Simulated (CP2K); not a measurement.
Runs of CP2K 2026.2 on NiO. It takes space group Fm-3m (No. 225, cubic). The conventional cell has a = 4.172 Å, b = 4.172 Å, c = 4.172 Å, α = 90.00°, β = 90.00°, γ = 90.00°. Ni (site symmetry m-3m) is surrounded by 6 O at 2.09 Å. O (site symmetry m-3m) is surrounded by 6 Ni at 2.09 Å. 

```csv
level,potentials or basis,cell,smearing,NGRIDS,ADDED_MOS,bands added on the path,CUTOFF of the grids,pressure (GPa),moment (μB)
r2SCAN,"POTENTIAL_UZH Ni GTH-SCAN-q18, O GTH-SCAN-q6; DZVP-MOLOPT-SR-GTH, DZVP-MOLOPT-SCAN-GTH basis",as given,fermi-dirac 0.05 eV,5,"[13, 15]",6,850 Ry,(c),2.00
PBE,"GTH_POTENTIALS Ni GTH-PBE-q18; POTENTIAL_UZH O GTH-PBE-q6; TZVP-MOLOPT-SR-GTH, TZVP-MOLOPT-PBE-GTH basis",strain_c = 0.02,fermi-dirac 0.05 eV,4,"[13, 15]",6,600 Ry,4.9,1.94
PBE,"GTH_POTENTIALS Ni GTH-PBE-q18, O GTH-PBE-q6; DZVP-MOLOPT-SR-GTH basis",as given,fermi-dirac 0.05 eV,4,"[13, 15]",6,700 Ry,9.4,1.92
PBE,"POTENTIAL_UZH Ni GTH-PBE-q18, O GTH-PBE-q6; ccGRB-D basis",as given,fermi-dirac 0.05 eV,4,"[13, 15]",6,700 Ry,6.2,1.95
PBE,"GTH_POTENTIALS Ni GTH-PBE-q18, O GTH-PBE-q6; SZV-MOLOPT-SR-GTH basis",as given,fermi-dirac 0.05 eV,4,"[1, 3]",6,700 Ry,(a),0.29
PBE,"GTH_POTENTIALS Ni GTH-PBE-q18; POTENTIAL_UZH O GTH-PBE-q6; TZVP-MOLOPT-SR-GTH, TZVP-MOLOPT-PBE-GTH basis",strain_c = 0,fermi-dirac 0.05 eV,4,"[13, 15]",6,600 Ry,9.0,1.92
LDA,"GTH_POTENTIALS Ni GTH-PADE-q18, O GTH-PADE-q6; DZVP-MOLOPT-SR-GTH, DZVP-MOLOPT-PBE-GTH basis",as given,fermi-dirac 0.01 eV,4,"[13, 15]",2,600 Ry,(b),1.29
PBE,"GTH_POTENTIALS Ni GTH-PBE-q18, O GTH-PBE-q6; TZVP-MOLOPT-SR-GTH, TZVP-MOLOPT-GTH basis",as given,fermi-dirac 0.05 eV,4,"[13, 15]",6,700 Ry,8.8,1.92
```

Alike in all rows: task band structure; spin collinear, ferromagnetic start; k mesh 11 × 11 × 11.

Task: Estimate the missing entries.

Result: (a) 17.2; (b) -17.2; (c) 2.5.

Caveats: the basis of atomic orbitals isn't converged, which shifts pressures, moduli and gaps; a cell with one magnetic atom can't hold antiferromagnetic order, which such compounds often take (some runs); a minimal basis gives rough bond lengths, pressures and levels (some runs).

Wall time of the runs with 2 atoms in the input: LDA band structure, 86 s on 2 threads of Arm Neoverse V2; r2SCAN band structure, 3.8 min on 2 threads of Arm Neoverse V2; PBE band structure (6 runs), 3.2 to 12 min each on one thread of Intel Xeon Platinum 8259CL (Skylake/Cascade Lake). Launch command of the longest: `OMP_NUM_THREADS=1 cp2k.psmp -i nio_bands.inp -o nio_bands.out`. This isn't a like-for-like benchmark. The hosts were shared with other jobs.
